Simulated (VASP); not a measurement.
InTe, 2 atoms in the cell. The structure is cubic, space group Fm-3m (No. 225). Conventional cell: a = 6.160 Å, b = 6.160 Å, c = 6.160 Å, α = 90.00°, β = 90.00°, γ = 90.00°. Te (site symmetry m-3m) has 6 In at 3.08 Å as nearest neighbours. Around In (site symmetry m-3m) lie 6 Te at 3.08 Å. 

```yaml
Program: VASP 6.6.1
Task: relaxation of cell and atoms
Functional: LDA
Potentials_or_basis: VASP PAW LDA potentials, release 64 (Te, In_d)
Cutoff: 600 eV
k_mesh: 8 × 8 × 8
Occupations: fermi-dirac, width 0.05 eV
Spin: no spin polarisation
Further_INCAR_settings: ALGO = Normal; EDIFF = 1e-06; IBRION = 2; EDIFFG = -0.01; NSW = 40; ISIF = 3
```

Potentials or basis: VASP PAW LDA potentials, release 64 (Te, In_d).

Command:

```sh
$ cat potpaw_LDA.64/Te/POTCAR potpaw_LDA.64/In_d/POTCAR > POTCAR
$ mpirun -np 1 vasp_std > vasp.out
```

Hardware: 1 thread of Intel(R) Xeon(R) Platinum 8488C (Sapphire Rapids), on a shared host.

Problem. How long does it take, and how much memory?

Solution. It took 39 s on 1 thread of Intel(R) Xeon(R) Platinum 8488C (Sapphire Rapids), with other jobs on the host, peak memory 0.19 GiB. Counts: scf iterations 26, k points 29, ion steps 3.
